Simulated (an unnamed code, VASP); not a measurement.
# Cross-check of GaSi53N72 (Ga_Si) between VASP and the unnamed code, part 2 of 2

One calculation is typed for both programs; each brings its own data sets. How far apart do they land? The structure shown is the start of the unnamed-code relaxation below; VASP solves that cell, so the two are compared at the walk's first step.

VASP 6.6.1 and the unnamed code.

So far: The starting structure; the unnamed code: relaxation, PBEsol.

### Step 3. VASP: single point, PBEsol, start cell

Level of this step: PBEsol, spin-polarised from a ferromagnetic start; plane waves and PAW (Si, N, Ga_d) (VASP).

The same cell, functional and mesh now go to VASP, with its own data sets.

Lines of VASP's logs that name or quote its potential files are left out.

File INCAR:

```
SYSTEM = GaSi53N72
PREC = Accurate
ENCUT = 520
EDIFF = 1E-06
NELM = 200
ISMEAR = 0
SIGMA = 0.01
LREAL = Auto
ALGO = Normal
GGA = PS
NELECT = 584
NBANDS = 384
ISPIN = 2
MAGMOM = -0 -0 -0 -0 -0 -0 -0 -0 -0 -0 -0 -0 -0 -0 -0 -0 -0 -0 -0 -0 -0 -0 -0 -0 -0 -0 -0 -0 -0 -0 -0 -0 -0 -0 -0 -0 -0 -0 -0 -0 -0 -0 -0 -0 -0 -0 -0 -0 -0 -0 -0 -0 -0 0.03 0.07 0.01 0.04 0.01 0.02 0.02 0.01 0.01 0.01 0.02 0.01 0.01 0.02 0.01 0.01 0.02 0.01 0.02 0.01 0.01 0 0.01 0.01 0.01 0.18 0.01 0.03 0.02 0.02 0.07 0.01 0.02 0.01 0.04 0.01 0.02 0.02 0.01 0.01 0.02 0.02 0.02 0.01 0.02 0.01 0.01 0.01 0.02 0.07 0.01 0.02 0.01 0.02 0.02 0.01 0.01 0.01 0.04 0.01 0.02 0.02 0.01 0.01 0.01 0.01 0.03 0.01 0.02 0.01 0.01 0.01 0
LORBIT = 11
LWAVE = .FALSE.
LCHARG = .FALSE.
ISIF = 2
ISYM = 0
NUPDOWN = 2
LASPH = .TRUE.
GGA_COMPAT = .FALSE.
NCORE = 4
```

File POSCAR:

```
GaSi53N72
1.0
   11.4366858822      6.6029736727      0.0000000000
  -11.4366858822      6.6029736727      0.0000000000
    0.0000000000      0.0000000000      8.7307673276
Si N Ga
53 72 1
Direct
    0.0182387140      0.8081406221      0.2456606527
    0.3536457744      0.4764196282      0.2537198527
[... 7 atom lines left out ...]
    0.1941286805      0.2168996128      0.2514615174
[... 3 atom lines left out ...]
    0.4575715041      0.3174444589      0.2509255965
[... 7 atom lines left out ...]
    0.5432602018      0.6819303564      0.4170452451
[... 1 atom line left out ...]
    0.1422033266      0.4518555315      0.4183072189
[... 2 atom lines left out ...]
    0.1932774284      0.2093597972      0.5811663293
    0.5244960889      0.8764042415      0.5795792981
[... 1 atom line left out ...]
    0.1236099497      0.6462721144      0.5841287265
    0.4517940663      0.3136746831      0.5783396591
[... 2 atom lines left out ...]
    0.6489620899      0.5260286619      0.4120780986
    0.9807669006      0.1966577546      0.4133535879
[... 1 atom line left out ...]
    0.3565168609      0.4731356974      0.9176750106
[... 2 atom lines left out ...]
    0.5471584776      0.6903153342      0.7500963838
[... 1 atom line left out ...]
    0.1390573410      0.4542889594      0.7554221471
[... 2 atom lines left out ...]
    0.1969772805      0.2168199169      0.9155662613
[... 3 atom lines left out ...]
    0.4505923811      0.3096247951      0.9167489752
[... 2 atom lines left out ...]
    0.6466847765      0.5242166057      0.7455191229
    0.9817215006      0.1917213123      0.7542153803
[... 1 atom line left out ...]
    0.3349010946      0.3320375028      0.2456774897
[... 4 atom lines left out ...]
    0.2140629108      0.4600830454      0.2528343635
[... 3 atom lines left out ...]
    0.4243134557      0.5449805802      0.0787383255
[... 5 atom lines left out ...]
    0.5413103808      0.7533905258      0.2466825560
[... 5 atom lines left out ...]
    0.5729976680      0.4515051295      0.2464161418
[... 2 atom lines left out ...]
    0.3302367142      0.3335893462      0.5863157049
[... 1 atom line left out ...]
    0.0032726283      0.3346417888      0.4204314309
[... 1 atom line left out ...]
    0.6655742399      0.6679946089      0.4119007946
    0.2105465771      0.4523429356      0.5844048763
[... 3 atom lines left out ...]
    0.4247545195      0.5438761789      0.4150836764
[... 1 atom line left out ...]
    0.1254344658      0.5793470812      0.4207448054
    0.4593981833      0.2472099650      0.4180786021
[... 1 atom line left out ...]
    0.2071063576      0.0868724005      0.5803259679
    0.5449143942      0.7543833806      0.5855245946
[... 1 atom line left out ...]
    0.1200228201      0.2092470071      0.4111306447
[... 3 atom lines left out ...]
    0.5746004496      0.4557494105      0.5831230875
[... 2 atom lines left out ...]
    0.3361052928      0.3365322521      0.9201440949
[... 1 atom line left out ...]
    0.0042024557      0.3344414812      0.7504861548
[... 1 atom line left out ...]
    0.6675775050      0.6670508665      0.7443998627
    0.2152077662      0.4600439039      0.9200788085
[... 3 atom lines left out ...]
    0.4218639354      0.5426421062      0.7517248775
[... 1 atom line left out ...]
    0.1205042728      0.5721073030      0.7493788065
    0.4565566131      0.2403634759      0.7539793185
[... 2 atom lines left out ...]
    0.5442719903      0.7556644361      0.9116314410
[... 1 atom line left out ...]
    0.1236078983      0.2108545893      0.7475748414
[... 3 atom lines left out ...]
    0.5780504348      0.4560157812      0.9122916350
[... 1 atom line left out ...]
    0.3538174857      0.4734435744      0.5777683462
```

File KPOINTS:

```
Points of the shifted mesh
1
Reciprocal
 0.2500000000  0.2500000000  0.2500000000 1
```

The projector-augmented-wave data sets are Si, N and Ga_d (PBE family, release 64).

Command:

```sh
> mpirun -np 16 vasp_std
```

Numbers of over 12 decimals in the logs are rounded to 6 here.

The program printed:

```text
[banner, memory and clock lines left out]
running   16 mpi-ranks, on    1 nodes
[...]
|                                                                             |
|               ----> ADVICE to this user running VASP <----                  |
|                                                                             |
|     You enforced a specific xc type in the INCAR file but a different       |
|     [... a line on the potential file left out ...]
|     I HOPE YOU KNOW WHAT YOU ARE DOING!                                     |
|                                                                             |

 LDA part: xc-table for (Slater+PW92), standard interpolation
 POSCAR, INCAR and KPOINTS ok, starting setup
[...]
entering main loop
       N       E                     dE             d eps       ncg     rms          rms(c)
DAV:   1     0.353735046724E+04    0.35374E+04   -0.27652E+05  1544   0.145E+03
DAV:   2    -0.795456883155E+03   -0.43328E+04   -0.40939E+04  1936   0.338E+02
DAV:   3    -0.120095749410E+04   -0.40550E+03   -0.39883E+03  1840   0.116E+02
DAV:   4    -0.121796883969E+04   -0.17011E+02   -0.16925E+02  2096   0.252E+01
DAV:   5    -0.121837649427E+04   -0.40765E+00   -0.40638E+00  1904   0.378E+00BRMIX: very serious problems
 the old and the new charge density differ
 old charge density:   585.00000 new  584.00000
    0.863E+01
DAV:   6    -0.108066571951E+04    0.13771E+03   -0.50230E+02  1920   0.328E+01    0.400E+01
DAV:   7    -0.107891153496E+04    0.17542E+01   -0.34291E+01  2312   0.977E+00    0.184E+01
DAV:   8    -0.107803575250E+04    0.87578E+00   -0.37363E+00  2208   0.477E+00    0.799E+00
DAV:   9    -0.107812881989E+04   -0.93067E-01   -0.23305E+00  2064   0.266E+00    0.492E+00
[...]
DAV:  21    -0.107797869148E+04   -0.31489E-05   -0.45966E-06  1624   0.391E-03    0.463E-03
DAV:  22    -0.107797869356E+04   -0.20826E-05   -0.20841E-06  1288   0.251E-03    0.358E-03
DAV:  23    -0.107797869445E+04   -0.88643E-06   -0.12327E-06  1176   0.188E-03
   1 F= -.10779787E+04 E0= -.10779787E+04  d E =-.542574E-07  mag=     2.0000
```

From OUTCAR (step 3):

```text
 magnetization (x)
# of ion       s       p       d       tot
------------------------------------------
    1       -0.000  -0.000   0.000  -0.001
    2       -0.001  -0.001   0.000  -0.002
    3       -0.000  -0.000   0.000  -0.000
    4       -0.000  -0.001   0.000  -0.001
    5       -0.001  -0.001   0.000  -0.002
    6       -0.000  -0.000   0.000  -0.001
[...]
124        0.001   0.031   0.000   0.031
  125        0.000   0.006   0.000   0.006
  126       -0.003  -0.005   0.013   0.005
--------------------------------------------------
tot          0.016   1.391   0.013   1.420
```

The run ends at a pressure of 1.33 GPa, with forces up to 6.4 eV/Å.

### Step 4. Side by side

Known differences besides the potentials themselves: VASP starts from the moments at which the unnamed code ended; fixed occupations in the unnamed code, narrow Gaussian smearing in VASP; the cutoff is 420 eV in the unnamed code and 520 eV in VASP (PREC = Accurate, projectors in real space); the unnamed code makes its cores anew for this functional, VASP keeps those of its PBE data sets. Total energies have different zeros and are not compared.

Forces on 7 of the 126 atoms, those with the largest forces and the largest differences (eV/Å; atoms numbered as in POSCAR):

```
atom         unnamed x, y, z            VASP x, y, z
Si16  -2.023, -2.634, -1.058  -2.036, -2.646, -1.066
Si40   2.535, -2.482, -0.387   2.551, -2.492, -0.389
 N79   5.532, -3.353, -0.333   5.439, -3.275, -0.339
 N84   -3.232, -1.981, 0.725   -3.166, -1.928, 0.739
 N88   -0.261, 3.197, -4.126   -0.263, 3.137, -4.009
N112    -0.325, 3.646, 2.647    -0.325, 3.627, 2.572
N119    3.006, -1.330, 0.197    3.022, -1.338, 0.198
```

The forces differ by 15 meV/Å r.m.s., which is 1.2 % of the r.m.s. force of 1.194 eV/Å (both taken over all components). Moments aren't recorded for both runs of this pair, so they may hold unlike magnetic states. The cell carries a charge of +1 e against a uniform background, so its pressure also hangs on how the neutralising background is counted, and in a defect's cell a gap may be the spacing between its levels.

### Step 5. What came out

| Property | Result |
| --- | --- |
| r.m.s. force difference (single point, PBEsol, start cell) | 1.2 % of the r.m.s. force |

What this shows: The r.m.s. force difference is 1.2 % of the r.m.s. force (single point, PBEsol, start cell), within the 3 % picked in this series as the mark of a large difference. VASP runs on this material, other cells and data sets included, that failed, so that no pair exists: single point, PBEsol (timeout). Such differences can come from data sets, numerical settings and the points named under the comparisons, not from the functional's error against experiment.

[Lines on the potential files, build, host, timing and source positions are cut from VASP's logs without a mark.]

[Logs are printed without paths, hosts, clocks, repeated set-up lines and the standing remarks that a program may print on its own settings, such as how far it seeks lower states.]

[Hosts, paths, dates, database ids (printed as entryN), source tags and the programs' standing remarks are cut or masked in the printed files.]

[VASP runs that did not converge can be left out without a line of their own.]
